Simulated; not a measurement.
Crystal: BP.

```
P B
1.0
     3.18832    0.00000    0.00000
    -1.59416    2.76116    0.00000
     0.00000    0.00000    5.29007
P B
2 2
Direct
  0.33333 0.66667 0.37459
  0.66667 0.33333 0.87459
  0.33333 0.66667 0.00041
  0.66667 0.33333 0.50041
```

Measurements of this composition are mostly on another form, of space group No. 216.

Base run:

| Property | Result |
| --- | --- |
| Program | unnamed code |
| Functional | PBEsol |
| Potentials or basis | all-electron LAPW, scalar-relativistic |
| Cutoff | 256 eV (chosen from the basis error) |
| Basis error allowed | 0.002 eV/atom |
| k mesh | 10 × 10 × 5 |
| Occupations | fermi-dirac, width 0.05 eV |
| Spin | no spin polarisation |

Its results: band gap on the k mesh 1.02 eV, indirect (least direct gap 2.70 eV); pressure -1.5 GPa; largest force 0.004 eV/Å.

Q: The run is repeated on the same cell with these changes: functional from PBEsol to LDA. What comes out?

A: Band gap on the k mesh 1.06 eV, indirect (least direct gap 2.72 eV); pressure -4.7 GPa; largest force 0.005 eV/Å.

LDA binds more tightly than PBEsol, so the same cell stands under less pressure.

Caveats: the mesh misses the band edges, which the band path finds closer together.

Wall times with 4 atoms in the input: LDA band structure, 11 s; PBEsol band structure, 11 s. They ran on 2 threads of Arm Neoverse V1. The times give a sense of scale, and aren't a controlled comparison. The hosts were shared with other jobs. The program was a development build.
